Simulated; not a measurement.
## Be2Ag: relaxation

Launch command:

```bash
dft run input.yaml --threads 1 --pin off --max-ram 2560MiB --backend cpu --events-out ev --progress --plain --runs-dir out
```

The input file (plane waves):

```yaml
crystal:
  lattice:
    - [0.0, 3.170166, 3.170166]
    - [3.170166, 0.0, 3.170166]
    - [3.170166, 3.170166, 0.0]
  atoms:
    - { symbol: Ag, position: [0.0, 0.0, 0.0] }
    - { symbol: Ag, position: [0.25, 0.25, 0.25] }
    - { symbol: Be, position: [0.625, 0.625, 0.625] }
    - { symbol: Be, position: [0.125, 0.625, 0.625] }
    - { symbol: Be, position: [0.625, 0.625, 0.125] }
    - { symbol: Be, position: [0.625, 0.125, 0.625] }
  symmetry: { tolerance: 0.0003 }
kpoints:
  mp_grid: { grid: [5, 5, 5], shift: [0, 0, 0] }
magnetization:
  spin_polarized: false
scf:
  occupations: { method: fermi_dirac }
  max_iter: 2
hamiltonian:
  pseudopotentials: { kind: paw }
  xc: r2scan
basis:
  ecutwfc: 500
output:
  forces: true
  stress: true
  eigenvalues: true
relax:
  max_steps: 40
  cell: {}
```

Origin of the cell: a database entry, scaled a little.

The smearing width isn't typed, so it takes its default of 0.1 eV.

Output (shortened):

```
SCF iter   1: F=—  HF=-15580.987985 eV  Δρ=7.14e-3  dr2=3.93e-2  dr2_τ=9.01e-2
SCF iter   2: F=—  HF=-15581.017882 eV  Δρ=3.88e-3  dr2=9.12e-3  dr2_τ=6.49e-4
Error: did not converge after 2 iterations: dr2 = 9.12e-3 (threshold 1.00e-7), under the density mixer `msr1`, which `scf.mixing.algorithm: auto` chose by the deck's other keys (type `scf.mixing.algorithm: msr1` to keep it); […]
```

What is wrong with this input?

It holds too few SCF iterations: `scf.max_iter` typed as 2. The calculation stopped without meeting its thresholds.

It ran for 2.5 s on 1 thread of Arm Neoverse V2, on a shared host, peak memory 0.48 GiB, from the program's own first density.
